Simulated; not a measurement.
# MnS (Fm-3m): settings compared, part 2 of 2

Earlier steps stand in the parts before.

### Step 3. Single point, PBE, collinear spin, ferromagnetic start

input.yaml

```yaml
crystal:
  lattice:
    - [0.0, 2.6045, 2.6045]
    - [2.6045, 0.0, 2.6045]
    - [2.6045, 2.6045, 0.0]
  atoms:
    - { symbol: Mn, position: [0.0, 0.0, 0.0], spin: 4.0 }
    - { symbol: S, position: [0.5, 0.5, 0.5] }
hamiltonian:
  xc: pbe
  pseudopotentials: { kind: paw }
magnetization:
  spin_polarized: true
kpoints:
  mp_grid: { grid: [9, 9, 9] }
scf:
  occupations: { method: gaussian, width: 0.05 }
output:
  forces: true
  stress: true
  eigenvalues: true
```

Potentials or basis: built-in PAW.

On the command line:

```console
> dft run input.yaml --threads 2 --pin off --max-ram 5632MiB --backend cpu --events-out ev --progress --plain --runs-dir out
```

The program printed:

```text
Warning: RAYON_NUM_THREADS=2 ignored (pool sized by the plan → 2); use --threads N
Engine: dft, aarch64-unknown-linux-gnu
Pseudopotentials: kind: paw
Pseudopotential: Mn, paw, valence charge 15, recommended cutoff 420 eV (normal), Mn.paw
Pseudopotential: S, paw, valence charge 6, recommended cutoff 420 eV (normal), S.paw
Functional definition: PBE
  parameter kappa = 0.804
  parameter beta = 0.06672455060314922
  exchange = pbe_x(kappa = kappa, mu = beta*pi^2/3)
  correlation = pbe_c(beta = beta)
Crystal: 2 atoms, lattice volume = 35.335 Å³
Basis set: ecut = 420 eV, 701 PW (Γ), exchange–correlation on 50×50×50 points (8 copies of the dense FFT grid, shifted against one another)
Bands: 17, of which v1, the nominal top of the filled ones, is band 11 counted from 1 (10 counted from 0)
Symmetry: 48 space group operations
Space group: Fm-3m (ITA 225), of the structure as read, at distance tolerance 3.3e-5 Å
Magnetic group: BNS 225.116 (UNI 1618), of the structure as read, at distance tolerance 3.3e-5 Å
k-points: 35 of 729
Non-local potential: Mn, projectors of the file, l = 0: 3, l = 1: 2, l = 2: 3, l = 3: 1
Non-local potential: S, projectors of the file, l = 0: 2, l = 1: 2, l = 2: 2
PAW form: soft (Blöchl's): semilocal exchange-correlation on the pseudo side does not see the compensation charge
PAW one-centre angular grid: Mn, 590 points (default); XC on 64 Gauss nodes
PAW one-centre angular grid: S, 110 points (default); XC on 64 Gauss nodes
Initial density: superposition of atomic densities (chi_scale 0.1, normalization cell, long waves kept (reshape's long-wave potential 0.00 eV rms))
Starting moments: Σ|m| = 4 μB on 1 of 2 sites
Initial wavefunctions: pseudopotential atomic-orbital guess
Functional: x = pbe(κ = 0.804, μ = 0.2195149727645171), c = pbe(β = 0.06672455060314922)
SCF iter   1: F=—  HF=-4801.707868 eV  |F-HF|=—  |Δ(HF+E_count)|=         —  Δρ=8.57e-2 (↑8.57e-2 ↓1.59e-2)  dr2=1.99e0  dr2_m=6.90e-1  M=4.620 μB ∫|m|=4.620 μB  β_m=0.30  ethr=3.10e-3  ⟨swp⟩=4.1  Hψ=5494  notcnv=0
Mixer restart at iter 1: flushing history
preconditioner: auto → Kerker (q_TF=auto, 2.502 Å⁻¹)  [metal: Δε(μ)=0.022 eV  Ē_g=9.409 eV  σ=0.050 eV  W_gap=0.24  n_scr=14 (ndim 8)  ℏωp=22.5 eV  f_vac=0.000  D(μ)=0.72/eV (n_scr^D=0)]
spin=Collinear: Kerker preconditioning applied to the charge; magnetization (m = ρ↑ − ρ↓) channel mixes plain (no charge-response kernel on spin).
SCF iter   2: F=—  HF=-4801.731558 eV  |F-HF|=—  |Δ(HF+E_count)|=   2.37e-2  Δρ=4.70e-2 (↑4.70e-2 ↓1.49e-2)  dr2=5.29e-1  dr2_m=2.69e-1  M=4.654 μB ∫|m|=4.654 μB  β_m=0.47  ethr=3.10e-3  ⟨swp⟩=2.4  Hψ=2473  notcnv=0  defer=121
preconditioner: auto → none  [insulator: Δε(μ)=0.059 eV  Ē_g=9.476 eV  σ=0.050 eV  W_gap=0.56  n_scr=14 (ndim 8)  ℏωp=22.5 eV  f_vac=0.000  D(μ)=0.81/eV (n_scr^D=0)  ε∞_Penn≈6.6]
SCF iter   3: F=—  HF=-4801.821461 eV  |F-HF|=—  |Δ(HF+E_count)|=   8.99e-2  Δρ=1.04e-2 (↑1.04e-2 ↓5.78e-3)  dr2=4.11e-2  dr2_m=1.48e-2  M=4.682 μB ∫|m|=4.682 μB  β_m=0.58  ethr=2.52e-3  ⟨swp⟩=2.4  Hψ=1983  notcnv=0  defer=121
SCF iter   4: F=—  HF=-4801.823677 eV  |F-HF|=—  |Δ(HF+E_count)|=         —  Δρ=3.55e-3 (↑3.55e-3 ↓1.65e-3)  dr2=5.59e-3  dr2_m=4.22e-4  M=4.705 μB ∫|m|=4.705 μB  β_m=0.58  ethr=1.96e-4  ⟨swp⟩=2.3  Hψ=2195  notcnv=0  defer=120
Mixer restart at iter 4: flushing history
SCF iter   5: F=—  HF=-4801.826013 eV  |F-HF|=—  |Δ(HF+E_count)|=   2.34e-3  Δρ=2.22e-3 (↑2.22e-3 ↓6.22e-4)  dr2=2.10e-3  dr2_m=3.01e-4  M=4.713 μB ∫|m|=4.713 μB  β_m=0.50  ethr=2.66e-5  ⟨swp⟩=2.0  Hψ=2270  notcnv=0  defer=120
SCF iter   6: F=—  HF=-4801.825169 eV  |F-HF|=—  |Δ(HF+E_count)|=   8.44e-4  Δρ=6.98e-4 (↑6.58e-4 ↓6.98e-4)  dr2=3.89e-4  dr2_m=1.83e-5  M=4.713 μB ∫|m|=4.713 μB  β_m=0.66  ethr=9.99e-6  ⟨swp⟩=2.0  Hψ=2178  notcnv=0  defer=120
SCF iter   7: F=—  HF=-4801.825625 eV  |F-HF|=—  |Δ(HF+E_count)|=   4.56e-4  Δρ=1.90e-4 (↑1.90e-4 ↓1.00e-4)  dr2=6.80e-6  dr2_m=5.93e-6  M=4.716 μB ∫|m|=4.716 μB  β_m=0.72  ethr=1.85e-6  ⟨swp⟩=2.2  Hψ=1863  notcnv=0  defer=120
SCF iter   8: F=—  HF=-4801.825638 eV  |F-HF|=—  |Δ(HF+E_count)|=   1.29e-5  Δρ=6.93e-5 (↑6.93e-5 ↓2.69e-5)  dr2=8.32e-7  dr2_m=6.63e-7  M=4.717 μB ∫|m|=4.717 μB  β_m=0.85  ethr=3.24e-8  ⟨swp⟩=2.2  Hψ=1904  notcnv=0  defer=120
SCF iter   9: F=—  HF=-4801.825639 eV  |F-HF|=—  |Δ(HF+E_count)|=   4.26e-7  Δρ=7.22e-6 (↑7.22e-6 ↓5.10e-6)  dr2=4.11e-9  dr2_m=1.13e-8  M=4.717 μB ∫|m|=4.717 μB  β_m=0.91  ethr=3.96e-9  ⟨swp⟩=2.1  Hψ=1804  notcnv=0  defer=120
SCF iter  10: F=-4801.825639 eV  HF=-4801.825639 eV  |F-HF|=4.27e-11  |Δ(HF+E_count)|=   1.67e-8  Δρ=4.91e-7 (↑4.04e-7 ↓4.91e-7)  dr2=1.68e-11  dr2_m=5.95e-11  M=4.717 μB ∫|m|=4.717 μB  ethr=1.96e-11  ⟨swp⟩=4.0  Hψ=4734  notcnv=0
SCF 1 converged in 10 iterations: F = -4801.825639 eV  dr2 = 1.68e-11
SCF converged after 10 iterations
Magnetization: 4.7168 μB (12.8584 up, 8.1416 down)
Absolute magnetization: 4.7168 μB (∫|ρ↑−ρ↓|, with the PAW one-centre terms)
Spin contamination: 0.0303 ħ² per cell (⟨S²⟩ above its minimum at these occupations)
Per-site moments (μB) at R_I (Å): [(4.2128527617268565, 1.0743562500000001), (0.14964215205297765, 1.0743562500000001)]
Free energy (F): -4801.825639 eV
Harris-Foulkes:  -4801.825639 eV  (|F-HF|=4.27e-11)
Internal energy: -4801.824566 eV  (E = F + TS)
E sigma→0 (E₀):  -4801.825102 eV
Entropy (-TS):   -0.001073 eV (-0.536 meV/atom)
Fermi energy:    10.315359 eV
--- Per-component energies (eV) ---
  E_band       = -297.519058
  E_kinetic    = 405.787565
  E_local      = -2455.302382  (includes V_loc(G=0)·N_el)
  E_nonlocal   = 280.873580
  E_hartree    = 1007.332307
  E_xc         = -207.930772
  E_vxc        = -229.112841  (∫ρ·V_xc dr)
  E_paw        = -1907.470681  (= ΣΔE_a)
  E_vpaw       = -314.429732  (= ΣTr[D̂ρ^β])
  E_aug_tail   = -0.000008  (compensation charges beyond the density's cutoff)
  E_ewald      = -1925.114175
  E_smearing   = -0.001073  (= −TS)
  E_closure    = 0.000000  (closes the sum)
  Σ components = -4801.825639   (vs F -4801.825639, Δ=0.00e0)
--- Forces (eV/Å), atoms counted from 1 ---
  atom   1  Mn    -0.00000000    -0.00000000    -0.00000000
  atom   2  S      0.00000000    -0.00000000     0.00000000
  max |Σ_I F_I| component: 3.94e-30 eV/Å
--- Stress (GPa, compression-positive) ---
       -2.874940      -0.000000      -0.000000
        0.000000      -2.874940       0.000000
       -0.000000       0.000000      -2.874940
  P = ⅓ Tr σ = -2.8749 GPa (-28.749 kbar)
--- Band table (eV; the first three rows and the last of 70) ---
  k-point 0 ↑: bands = ["-71.5843", "-40.3327", "-40.3327", "-40.3327", "-4.2689", "6.9539", "6.9539", "6.9539", "7.0540", "7.0540", "8.4407", "8.4407", "8.4407", "12.0160", "18.8222", "18.8222", "18.8222"]
  k-point 1 ↑: bands = ["-71.5842", "-40.3337", "-40.3328", "-40.3328", "-4.1446", "6.6417", "6.6863", "6.6863", "7.0249", "7.0249", "7.9489", "8.8539", "8.8539", "12.7906", "17.8947", "18.7417", "18.7417"]
  k-point 2 ↑: bands = ["-71.5841", "-40.3361", "-40.3332", "-40.3332", "-3.7999", "5.4858", "6.1377", "6.1377", "7.1665", "7.1665", "7.6896", "9.5750", "9.5750", "13.7878", "17.1589", "17.7478", "17.7478"]
  k-point 34 ↓: bands = ["-66.9543", "-35.7965", "-35.7952", "-35.7927", "-2.4781", "5.2499", "5.7892", "6.3569", "11.1626", "11.4392", "11.5991", "11.8664", "11.9594", "15.7992", "17.5315", "17.8561", "19.0713"]
```

It took 2.4 s on 2 threads of Arm Neoverse V1, shared host; peak memory 0.31 GiB.

Results:

```
Free energy            : -4801.8256 eV
Pressure               : -2.9 GPa
Band gap on the k mesh : none (metal or under the smearing width)
Net moment             : 4.72 μB per cell
Absolute moment        : 4.72 μB per cell
Site moments           : Mn +4.21; S +0.15 μB
```

Levels at points of the mesh, in eV from the Fermi level:
Spin up:
| k point | band 10 | band 11 | band 12 | band 13 | band 14 | band 15 | band 16 | band 17 |
| --- | --- | --- | --- | --- | --- | --- | --- | --- |
| (0.00, 0.00, 0.00) | -3.26 | -1.87 | -1.87 | -1.87 | 1.70 | 8.51 | 8.51 | 8.51 |
Spin down:
| k point | band 5 | band 6 | band 7 | band 8 | band 9 | band 10 | band 11 | band 12 |
| --- | --- | --- | --- | --- | --- | --- | --- | --- |
| (0.00, 0.00, 0.00) | -14.29 | -1.66 | -1.66 | -1.66 | 0.33 | 0.33 | 0.33 | 0.37 |

Caveat: a cell with one magnetic atom can't hold antiferromagnetic order, which such compounds often take; semilocal functionals often make such compounds metallic where correlation or magnetic order opens a gap, which also shifts bond lengths.

### Step 4. Relaxation of cell and atoms, HF, collinear spin, ferromagnetic start

input.yaml

```yaml
crystal:
  lattice:
    - [0.0, 2.6045, 2.6045]
    - [2.6045, 0.0, 2.6045]
    - [2.6045, 2.6045, 0.0]
  atoms:
    - { symbol: Mn, position: [0.0, 0.0, 0.0], spin: 4.0 }
    - { symbol: S, position: [0.5, 0.5, 0.5] }
hamiltonian:
  xc: hf
  pseudopotentials: { kind: paw }
magnetization:
  spin_polarized: true
kpoints:
  mp_grid: { grid: [5, 5, 5] }
scf:
  occupations: { method: fermi_dirac, width: 0.05 }
output:
  forces: true
  stress: true
  write_density: true
  write_potential: true
  elf: true
  volumetric_format: npy
relax:
  f_tol: 0.01
  max_steps: 40
  cell: { stress_tol: 0.05 }
```

On the command line:

```console
> dft run input.yaml --threads 2 --pin off --max-ram 5632MiB --backend cpu --events-out ev --progress --plain --runs-dir out
```

Run time: 2.2 min. Hardware: 2 threads of Intel Xeon Platinum 8559C (Emerald Rapids), shared host; peak memory 0.91 GiB.

The run converged. Its results:

```
Free energy                            : -4761.9656 eV
Relaxed volume                         : 20.53 Å³/atom
Relaxed cell                           : a = 3.872 Å, b = 3.872 Å, c = 3.872 Å, α = 60.00°, β = 60.00°, γ = 60.00°
Space group after relaxing (to 0.05 Å) : Fm-3m (No. 225)
Energy gained by relaxing              : 118.4 meV/atom
Ionic steps                            : 7
Pressure after relaxing                : 0.0 GPa
Band gap on the k mesh                 : 9.36 eV, indirect (least direct gap 9.83 eV)
Net moment                             : 5.00 μB per cell
Absolute moment                        : 5.00 μB per cell
Site moments                           : Mn +4.77; S +0.04 μB
```

The path:
| step | energy change (eV) | largest force (eV/Å) | volume (Å³) |
| --- | --- | --- | --- |
| 1 | 0.0000 | 0.0000 | 35.33 |
| 2 | -0.2080 | 0.0000 | 40.74 |
| 3 | -0.2074 | 0.0000 | 41.10 |
| 4 | -0.2070 | 0.0000 | 41.21 |
| 5 | -0.2361 | 0.0000 | 41.21 |
| 6 | -0.2370 | 0.0000 | 41.05 |
| 7 | -0.2367 | 0.0000 | 41.05 |

Final structure:
```cif
data_structure
_symmetry_space_group_name_H-M 'P 1'
_symmetry_Int_Tables_number 1
_cell_length_a 3.8721
_cell_length_b 3.8721
_cell_length_c 3.8721
_cell_angle_alpha 60.000
_cell_angle_beta 60.000
_cell_angle_gamma 60.000
_cell_volume 41.05
loop_
_atom_site_label
_atom_site_type_symbol
_atom_site_fract_x
_atom_site_fract_y
_atom_site_fract_z
_atom_site_occupancy
Mn1 Mn 0.00000 0.00000 0.00000 1
S1 S 0.50000 0.50000 0.50000 1
```

Levels at points of the mesh, in eV from the valence-band top:
Spin up:
| k point | band 10 | band 11 | band 12 | band 13 | band 14 | band 15 |
| --- | --- | --- | --- | --- | --- | --- |
| (0.00, 0.00, 0.00) | -9.02 | -0.76 | -0.76 | -0.76 | 9.37 | 16.95 |
Spin down:
```
           k point  band 4  band 5  band 6  band 7  band 8  band 9  band 10  band 11  band 12  band 13
(0.00, 0.00, 0.00)  -52.87  -17.27   -0.47   -0.47   -0.47   10.53    12.73    12.73    12.73    13.54
```

Caveat: the magnetic or orbital state may not be the lowest; the volume moved by over 15 %; odd divisions of the mesh miss points on the zone boundary, where band edges often lie, so the gap on the mesh can be too wide; the plane-wave basis is chosen anew once the cell has moved, so the energies of steps on either side of that aren't comparable; the pressure holds a Pulay correction of +0.8 GPa for the finite cutoff; the volume moved by +16 % from the deposited cell, more than functionals usually miss; a cell with one magnetic atom can't hold antiferromagnetic order, which such compounds often take; the PAW data sets come from PBE, with cores solved anew for the run's functional, which leaves a small shift of forces and pressure.

### Step 5. The runs side by side

| task | level | cell | k mesh | smearing | gap on the mesh (eV) | pressure (GPa) | moment (μB) |
| --- | --- | --- | --- | --- | --- | --- | --- |
| single point | PBEsol | as given | 9 × 9 × 9 | gaussian 0.1 eV | none | -7.3 | 4.69 |
| single point | PBE | as given | 9 × 9 × 9 | gaussian 0.05 eV | none | -2.9 | 4.72 |
| relaxation of cell and atoms | HF | relaxed | 5 × 5 × 5 | fermi-dirac 0.05 eV | 9.36 | 0.0 | 5.00 |

Alike in all rows: potentials or basis built-in PAW; spin collinear, ferromagnetic start; cutoff (eV) 420.

Caveats: a cell with one magnetic atom can't hold antiferromagnetic order, which such compounds often take; semilocal functionals often make such compounds metallic where correlation or magnetic order opens a gap, which also shifts bond lengths (some runs); the PAW data sets come from PBE, with cores solved anew for the run's functional, which leaves a small shift of forces and pressure (some runs); the magnetic or orbital state may not be the lowest (some runs); the volume moved by over 15 % (some runs); odd divisions of the mesh miss points on the zone boundary, where band edges often lie, so the gap on the mesh can be too wide (some runs); the plane-wave basis is chosen anew once the cell has moved, so the energies of steps on either side of that aren't comparable (some runs).

Total energies depend on the potentials used, so only differences within one code and one set of settings carry meaning.
